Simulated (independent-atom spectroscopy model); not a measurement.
# Microprobe k-ratios of AlAgS₂

Material: AlAgS₂, density 3.972 g/cm³ (from a cell in the Crystallography Open Database). Simulated microprobe data: single-scattering Monte Carlo (8000 tracks, Dirac elastic cross sections, Joy-Luo stopping), k-ratios against notional pure-element standards, absorption on the way out, no fluorescence or Coster-Kronig feeding. H to Be give no line.

Beam 10 keV at normal incidence, take-off angle 40°.

```csv
line,mass share (%),k-ratio,k / mass fraction,escaping fraction,mean depth (nm)
Al Kα,13.6,0.126,0.93,0.79,220
Ag Lα,54.2,0.459,0.85,0.91,190
S Kα,32.2,0.341,1.06,0.90,200
```

Run: 0.50 s of CPU time on 1 thread of Intel(R) Xeon(R) Processor @ 2.60GHz (shared host), peak memory 0.87 GiB. The time includes the standards where they had not yet been cached.
